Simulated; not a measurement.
Relaxing terbium (hcp)

Level of theory: DFT, PBE, plane waves (420 eV) with PAW, scalar-relativistic.

k-point mesh 10×10×6, Fermi-Dirac smearing 0.05 eV, starting moments 6.00 ×2 μB. Cell and atoms relax.

Starting structure:

```
Tb
1.0
     3.60100    0.00000    0.00000
    -1.80050    3.11856    0.00000
     0.00000    0.00000    5.69360
Tb
2
Direct
  0.33333 0.66667 0.25000
  0.66667 0.33333 0.75000
```

The pressure at the start is 0.3 GPa. By how much does the volume change?

From 31.97 to 32.31 Å³ per atom, 1.1 %. The final cell has a = 3.598 Å, c = 5.762 Å (c/a = 1.601).

How much energy does the relaxation gain?

0.9 meV per atom.

Which magnetic state does it end in?

ferromagnetic, net 6.00 μB per atom; moments 5.92 ×2 μB.

Open f shells have many self-consistent states, so the state found may not be the lowest.

Timing: the PBE relaxation behind this (2 atoms in its input) took 31 s on 4 threads (processor not recorded). The program was a development build.
